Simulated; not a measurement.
# Relativity in NbN

```
Nb N
1.0
     2.94000    0.00000    0.00000
    -1.47000    2.54611    0.00000
     0.00000    0.00000    2.79000
Nb N
1 1
Cartesian
  0.0000 0.0000 1.3950
  1.4700 0.8487 0.0000
```

Atom numbers follow the list: Nb1, N2.

Conventional cell: a = 2.940 Å, b = 2.940 Å, c = 2.790 Å, α = 90.00°, β = 90.00°, γ = 120.00°. Nb (atom 1) has 6 N at 2.20 Å as nearest neighbours. N (atom 2) has 6 Nb at 2.20 Å as nearest neighbours.

The geometry is COD entry 1539262, unchecked; take it as a test cell.

One fixed cell is solved with PBE by all-electron LAPW under different relativistic treatments. Pressure is positive in compression.

The runs use a Γ-centred 16×16×15 k mesh, Fermi–Dirac smearing of 0.05 eV, basis error target 0.25 meV/atom, no spin polarisation.

| setting | P (GPa) |
| --- | --- |
| scalar-relativistic | 17.27 |
| non-relativistic | ? |
| with spin–orbit coupling | 17.27 |
| scalar-relativistic, inner shells corrected to Dirac | 17.29 |

Problem. Give the missing entry: row "non-relativistic", column "P (GPa)".

Solution. 20.12.

Cost: 4 timed runs behind this (inputs of 2 atoms) took 34 s to 3.3 min of wall time each, on one thread (processor not recorded). The program was a development build.
